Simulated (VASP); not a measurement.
The system is BaO.

```xyz
2
Lattice="0.0000 2.7500 2.7500 2.7500 0.0000 2.7500 2.7500 2.7500 0.0000" Properties=species:S:1:pos:R:3 pbc="T T T"
Ba    0.0000    0.0000    0.0000
O     2.7500    2.7500    2.7500
```

* Program: VASP 6.6.1
* Task: single point
* Functional: PBE
* Potentials or basis: VASP PAW PBE potentials, release 64 (Ba_sv, O)
* Cutoff: 520 eV
* k mesh: 8 × 8 × 8
* Occupations: fermi-dirac, width 0.05 eV
* Spin: no spin polarisation

On this cell: pressure 4.9 GPa; largest force zero by symmetry; band gap on the k mesh 1.90 eV, direct.

The same run follows on a disturbed copy (atoms moved at random, drawn with an rms of 0.05 Å):

```
Ba O
1.0
     0.00000    2.75000    2.75000
     2.75000    0.00000    2.75000
     2.75000    2.75000    0.00000
Ba O
1 1
Cartesian
  0.0451 -0.0172 -0.0051
  2.7759 2.7679 2.7763
```

Task: What changes?

Result: The energy moves by +0.6 meV/atom; pressure 4.9 GPa; largest force 0.046 eV/Å; band gap on the k mesh 1.91 eV, direct.

Forces in eV/Å, atoms in the order of the input:
```
Ba  -0.017  0.032  0.028
O    0.017 -0.032 -0.028
```

Caveats: spin-orbit coupling is left out, which moves the levels of the heavy elements.

A k mesh can miss the band edges.

Time and hardware: of two timed runs behind this (PBE single point; inputs of 2 atoms), the shorter took 16 s of wall time and the longer 2.2 min, on one MPI rank of Intel Xeon Platinum 8559C (Emerald Rapids). Launch command: `mpirun -np 1 vasp_std > vasp.out`. The hosts were shared with other jobs.
